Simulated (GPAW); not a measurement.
Crystal: CdS (Greenockite).

```
CELL_PARAMETERS angstrom
4.15000 0.00000 0.00000
-2.07500 3.59401 0.00000
0.00000 0.00000 6.73700
ATOMIC_POSITIONS crystal
Cd 0.66667 0.33333 0.50000
Cd 0.33333 0.66667 0.00000
S 0.66667 0.33333 0.87500
S 0.33333 0.66667 0.37500
```

* Program: GPAW 26.7.0
* Task: relaxation of cell and atoms
* Functional: PBEsol
* Dispersion: D4
* Potentials or basis: PAW data sets generated in the run's folder for this functional
* Cutoff: 600 eV
* Basis: pw
* k mesh: 5 × 5 × 3
* Occupations: fermi-dirac, width 0.05 eV
* Spin: no spin polarisation

At the start: pressure -2.3 GPa; volume 25.12 Å³/atom.

**Question.** Where does the relaxation end?

**Answer.** Over 3 steps the energy falls by 6.9 meV/atom and the volume is 24.15 Å³/atom (-3.9 %); space group P6_3mc (No. 186, to 0.05 Å).

Step by step:
| step | energy change (eV) | largest force (eV/Å) | pressure (GPa) | volume (Å³) |
| --- | --- | --- | --- | --- |
| 1 | 0.0000 | 0.0618 | -2.30 | 100.48 |
| 2 | -0.0054 | 0.0516 | -2.09 | 100.10 |
| 3 | -0.0276 | 0.0435 | 0.06 | 96.60 |

Final structure:
```xyz
4
Lattice="4.0919 0.0000 0.0000 -2.0459 3.5437 0.0000 0.0000 0.0000 6.6618" Properties=species:S:1:pos:R:3 pbc="T T T"
Cd    2.0459    1.1812    3.3226
Cd    0.0000    2.3624   -0.0083
S     2.0459    1.1812    5.8373
S     0.0000    2.3624    2.5064
```

Caveat: the real-space grid changes only in steps as the cell moves.

Cost: the PBEsol+D4 cell relaxation behind this (4 atoms in its input) took 79 s of wall time on one thread of Arm Neoverse V2. The host was shared, so the time is rough.
